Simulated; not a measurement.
The elements of this relaxed trial crystal are hidden behind letters.

```
lattice vectors (Å)
   0.0000    2.6514    2.6514
   2.6514    0.0000    2.6514
   2.6514    2.6514    0.0000
fractional positions
X 0.5000 0.5000 0.5000
Z 0.0000 0.0000 0.0000
```

Theory: DFT PBE, scalar-relativistic, plane waves, PAW. The final run on the 2-atom cell used 420 eV, a Γ-centred 18×18×18 mesh, 0.10 eV smearing and no spin polarisation.

- Space group: Fm-3m (No. 225)
- Conventional cell: a = 5.303 Å
- Volume per atom: 18.64 Å³
- Density: 4.54 g/cm³
- Energy over the elements: −0.21 eV/atom
- Gap on the 18×18×18 mesh of the 2-atom cell: 0 eV (a metal)

Energies are uncorrected and count from the elements' standard states at the same level.

Task: X is a p-block element of period 3 and Z is a p-block element of period 4. Which elements are they?

Result: X = Al, Z = As, so the formula is AlAs, here in the rock salt type. Density times volume gives a mean mass of 4.54 × 18.64/1.6605 = 51.0 u per atom, and this set has 51.0 u. Al has 6 As at 2.65 Å; around As lie 6 Al at 2.65 Å. Other sets within the hints have nearly the same mass, so mass alone doesn't settle it; this one was computed.

A structure relaxed within its symmetry needn't be a true minimum. Another cell of AlAs relaxed alike, in F-43m (a cell as deposited in COD), lies 279 meV/atom lower, so this cell isn't the stable form at this level.

Wall time of the runs with 2 atoms in the input, where recorded: PBE single point, 1.3 s; PBE cell relaxation (3 runs), 8.2 to 22 s each. They ran on one thread of Arm Neoverse V1. Launch command: `dft run input.yaml --threads 1 --pin off --max-ram 2560MiB --backend cpu --events-out ev --progress --plain --runs-dir out`. Each time covers all that its run computed. The hosts were shared with other jobs. The program was a development build.
